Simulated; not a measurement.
# Relaxing GaIr

These are results of an electronic-structure code, DFT PBEsol, scalar-relativistic, plane waves, PAW, not measurements. Settings: 420 eV cutoff, 14×14×14 k-mesh, Gaussian smearing of 0.10 eV, no spin polarisation.

What was changed: relaxed at 3 GPa.

Spin–orbit coupling is left out, which can shift energies with elements as heavy as these.

Command:

```bash
dft run input.yaml --threads 1 --pin off --max-ram 2560MiB --backend cpu --events-out ev --progress --plain --runs-dir out
```

Input:

```yaml
crystal:
  lattice:
    - [2.9911029377, 0.0, 0.0]
    - [0.0, 2.9911029377, 0.0]
    - [0.0, 0.0, 2.9911029377]
  atoms:
    - { symbol: Ga, position: [0.0, 0.0, 0.0] }
    - { symbol: Ir, position: [0.5, 0.5, 0.5] }
basis:
  ecutwfc: 420
kpoints:
  mp_grid: { grid: [14, 14, 14] }
hamiltonian:
  xc: pbesol
scf:
  occupations: { method: gaussian, width: 0.1 }
output:
  forces: true
  stress: true
  eigenvalues: true
relax:
  adjacent_minimum: "off"
  f_tol: 0.008
  max_steps: 50
  cell: { stress_tol: 0.08, p_target: 3.0 }
```

F is the free energy. Steps run on the plane waves of an earlier cell, but the last one, and at times one on the way, on a freshly chosen basis, so a repeated geometry can differ a little in energy. The relaxation lowers the enthalpy F + PV at the target pressure, so F itself can rise.

Steps:

```tsv
step	F − F(1) (eV)	largest force component (eV/Å)	V (Å³/atom)	P (GPa)
1	0.0000	0.000	13.380	7.43
2	-0.0169	0.000	13.734	0.57
3	-0.0143	0.000	13.606	2.92
4	-0.0145	0.000	13.606	2.91
5	-0.0144	0.000	13.602	3.00
6	-0.0144	0.000	13.602	3.00
```

Relaxed structure:

```cif
data_structure
_symmetry_space_group_name_H-M 'P 1'
_symmetry_Int_Tables_number 1
_cell_length_a 3.0075
_cell_length_b 3.0075
_cell_length_c 3.0075
_cell_angle_alpha 90.000
_cell_angle_beta 90.000
_cell_angle_gamma 90.000
_cell_volume 27.20
loop_
_atom_site_label
_atom_site_type_symbol
_atom_site_fract_x
_atom_site_fract_y
_atom_site_fract_z
_atom_site_occupancy
Ga1 Ga 0.00000 0.00000 0.00000 1
Ir1 Ir 0.50000 0.50000 0.50000 1
```

The structure is cubic, space group Pm-3m (No. 221). Conventional cell: a = 3.008 Å, b = 3.008 Å, c = 3.008 Å, α = 90.00°, β = 90.00°, γ = 90.00°. Ga (site symmetry m-3m) has 8 Ir at 2.60 Å as nearest neighbours. Ir (site symmetry m-3m) has 8 Ga at 2.60 Å as nearest neighbours.

The run converged. The run took 24 s on 1 thread of Arm Neoverse V1 (shared host), peak memory 0.36 GiB.